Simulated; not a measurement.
**SnS: the relaxed cell by functional**

The starting cell is an entry of the Crystallography Open Database (1968):

```
Sn S
1.0
     0.00000    2.90000    2.90000
     2.90000    0.00000    2.90000
     2.90000    2.90000    0.00000
Sn S
1 1
Direct
  0.50000 0.50000 0.50000
  0.00000 0.00000 0.00000
```

Atoms and cell were relaxed at zero pressure with plane-wave PAW DFT (one set of PAW datasets, made under PBE, for all functionals; 420 eV; 8×8×8 Γ-centred mesh, fermi-dirac occupations of width 0.020 eV; no spin polarisation, no spin-orbit coupling, no dispersion correction), keeping the symmetry (Fm-3m, No. 225).

Task: Which functional gives the smallest cell, and how wide is the spread?

Result: The relaxed conventional cells:

```tsv
functional	a (Å)	volume (Å³/atom)	formation energy (eV/atom)
LDA	5.690	23.02	-0.464
PBEsol	5.739	23.63	-0.447
PBE	5.845	24.96	-0.416
the entry	5.800	24.39	–
```

LDA gives the smallest volume and PBE the largest, 8.4 % more, the usual order, since LDA overbinds and PBE's gradient terms loosen the lattice. Against the entry's volume: LDA -5.6 %, PBEsol -3.1 %, PBE +2.4 %; PBE comes nearest. The formation energies span 0.05 eV an atom, lowest under LDA. Under PBE another structure of this formula that we computed lies 42 meV an atom lower, though PBE can misorder polymorphs.

Caveats: each relaxation keeps the start's symmetry, so a distorted cell may lie lower; computed cells are at 0 K with fixed nuclei, while the entry holds thermal expansion, often some tenths of a per cent in volume and more in soft crystals; formation energies are at zero smearing against the elements' usual phases under the same functional, gases as free molecules, uncorrected.

Time and hardware: 4 timed runs behind this (inputs of 2 atoms) took 2.5 to 4.5 s of wall time each, on 2 threads of Arm Neoverse V2. Launch command: `dft run input.yaml --threads 2 --pin off --max-ram 5632MiB --backend cpu --events-out ev --progress --plain --runs-dir out`. The hosts were shared with other jobs. The program was a development build.
